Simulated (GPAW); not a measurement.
Write an ASE script for GPAW 26.7.0 that does the following.

| Property | Result |
| --- | --- |
| Task | relaxation of cell and atoms |
| Functional | revTPSS |
| Dispersion | D3 |
| Potentials or basis | GPAW PAW data sets (gpaw-data 1.2.1) |
| Cutoff | 800 eV |
| Basis | pw |
| k mesh | 7 × 7 × 7 |
| Occupations | fermi-dirac, width 0.05 eV |
| Spin | no spin polarisation |
| Target pressure | 5 GPa |
| Eigensolver | davidson |
| Maxiter | 150 |
| Optimizer | FIRE |
| Fmax | 0.02 eV/Å |
| Max steps | 40 |
| Target pressure | 5 GPa |

The structure of WC (Qusongite) lies in WC.cif:

```cif
data_WC
_cell_length_a 2.90650000
_cell_length_b 2.90650000
_cell_length_c 2.83660000
_cell_angle_alpha 90.00000000
_cell_angle_beta 90.00000000
_cell_angle_gamma 120.00000000
_space_group_name_H-M_alt 'P1'
_space_group_name_Hall 'P 1'
_space_group_IT_number 1
loop_
_space_group_symop_operation_xyz
'x,y,z'
loop_
_atom_site_label
_atom_site_type_symbol
_atom_site_symmetry_multiplicity
_atom_site_Wyckoff_symbol
_atom_site_fract_x
_atom_site_fract_y
_atom_site_fract_z
_atom_site_occupancy
W1 W 1 a 0.0000000000 0.0000000000 0.0000000000 1
C1 C 1 a 0.6666666667 0.3333333333 0.5000000000 1
```

These files were run (other wordings do the same):

run.py

```python
from ase.calculators.mixing import SumCalculator
from ase.filters import FrechetCellFilter
from ase.io import read, write
from ase.optimize import FIRE
from ase.units import GPa
from dftd3.ase import DFTD3
from gpaw import GPAW, PW

atoms = read('WC.cif')

calc = GPAW(mode=PW(800),
            xc='MGGA_X_REVTPSS+MGGA_C_REVTPSS',
            kpts={'size': (7, 7, 7), 'gamma': True},
            occupations={'name': 'fermi-dirac', 'width': 0.05},
            nbands=19,
            convergence={'density': 1e-05, 'energy': 1e-05},
            eigensolver='davidson',
            maxiter=150,
            txt='gpaw.txt')
atoms.calc = SumCalculator([calc, DFTD3(method='revtpss', damping='d3zero')])
opt = FIRE(FrechetCellFilter(atoms, scalar_pressure=5 * GPa), trajectory='relax.traj', logfile='-')
done = opt.run(fmax=0.02, steps=40)
calc.write('gs.gpw')
write('result.traj', atoms)
print('Converged:', done)
print('Cell:', atoms.cell.cellpar().round(4))
print('Volume:', round(atoms.get_volume(), 4))
print(atoms.get_scaled_positions().round(5))
```

Potentials or basis: GPAW PAW data sets (gpaw-data 1.2.1), pw.

Run with:

```bash
$ OMP_NUM_THREADS=1 python run.py
```

It gave:

```
Relaxed volume                                         : 10.06 Å³/atom
Relaxed cell                                           : a = 2.867 Å, b = 2.867 Å, c = 2.825 Å, α = 90.00°, β = 90.00°, γ = 120.00°
Space group after relaxing (to 0.05 Å)                 : P-6m2 (No. 187)
Energy change on relaxing (the enthalpy is what falls) : -3.2 meV/atom
Ionic steps                                            : 18
Pressure after relaxing                                : 5.0 GPa
Band gap on the k mesh                                 : none (metal or under the smearing width)
Dispersion energy per atom                             : -0.527 eV
```

Caveat: the real-space grid changes only in steps as the cell moves; the PAW data sets were made with another functional, which shifts forces and pressure a little; pairwise dispersion overbinds metals, which lowers pressure and volume.

It took 11 min on 1 thread of Arm Neoverse V1, with other jobs on the host, peak memory 1.4 GiB.
